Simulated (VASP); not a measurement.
Crystal: CdHgTe2.

```
CELL_PARAMETERS angstrom
2.32363 1.34155 7.58335
-2.32363 1.34155 7.58335
0.00000 -2.68310 7.58335
ATOMIC_POSITIONS crystal
Cd 0.99983 0.99983 0.99983
Hg 0.50001 0.50001 0.50001
Te 0.12482 0.12482 0.12482
Te 0.62535 0.62535 0.62535
```

The cell comes from a database or a generator and needn't be the stable form of this composition.

Base run:

```yaml
Program: VASP 6.6.1
Functional: PBE
Potentials_or_basis: VASP PAW PBE potentials, release 64 (Cd, Hg, Te)
Cutoff: 520 eV
k_mesh: 6 × 6 × 6
Occupations: gaussian, width 0.1 eV
Spin: no spin polarisation
```

Its results: band gap on the k mesh none (metal or under the smearing width); pressure 1.2 GPa; largest force 0.019 eV/Å.

Question: The run is repeated on the same cell with these changes: k mesh from 6 × 6 × 6 to 3 × 1 × 2, shifted. What comes out?

Answer: Band gap on the k mesh 1.83 eV, direct; pressure 0.9 GPa; largest force 0.042 eV/Å.

Caveats: some runs use coarse meshes; spin-orbit coupling is left out, which moves the levels of the heavy elements (some runs).

A k mesh can miss the band edges.

Run times: of two timed runs behind this (PBE single point; inputs of 4 atoms), the shorter took 62 s of wall time and the longer 4.3 min, on one MPI rank of Intel Xeon Platinum 8488C (Sapphire Rapids). Launch command: `mpirun -np 1 vasp_std > vasp.out`. The hosts were shared with other jobs, which can slow a run.
